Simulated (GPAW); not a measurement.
Runs of GPAW 26.7.0 on TiGe2. It takes space group Fddd (No. 70, orthorhombic). Conventional cell: a = 5.030 Å, b = 8.594 Å, c = 8.864 Å, α = 90.00°, β = 90.00°, γ = 90.00°. Ge (site symmetry 2) is surrounded by 5 Ti at 2.60 to 2.95 Å and 5 Ge at 2.60 to 2.96 Å. Ti (site symmetry 222) is surrounded by 10 Ge at 2.60 to 2.95 Å. 

| task | level | potentials or basis | k mesh | band path | band points | pressure (GPa) | largest force (eV/Å) |
| --- | --- | --- | --- | --- | --- | --- | --- |
| single point | PBEsol | PAW data sets generated in the run's folder for this functional, pw | 7 × 7 × 7 | - | - | -2.2 | (b) |
| band structure | PBEsol | PAW data sets generated in the run's folder for this functional, pw | 5 × 5 × 5 | GYTZGXA1Y,TX1,XAZ,LG | 100 | -2.1 | 0.11 |
| band structure | r2SCAN | GPAW PAW data sets (gpaw-data 1.2.1), pw | 5 × 5 × 5 | GYTZGXA1Y,TX1,XAZ,LG | 100 | (a) | 0.07 |
| band structure | LDA | the program's PAW data sets (release 1.2.1) made for this functional, pw | 5 × 5 × 5 | GYTZGXA1Y,TX1,XAZ,LG | 100 | -5.4 | 0.14 |

Alike in all rows: no spin polarisation; cell as given; cutoff (eV) 600; smearing fermi-dirac 0.05 eV.

Task: Estimate the missing entries.

Result: (a) 0.0; (b) 0.15.

Caveats: the PAW data sets were made with another functional, which shifts forces and pressure a little (some runs).

Not every run made on this cell is shown here.

Wall time of the runs with 6 atoms in the input: PBEsol single point, 5.7 min; LDA band structure, 7.7 min; PBEsol band structure, 7.8 min; r2SCAN band structure, 25 min. They ran on one thread of Arm Neoverse V1. The times give a sense of scale, and aren't a controlled comparison. The hosts were shared, so the times are rough.
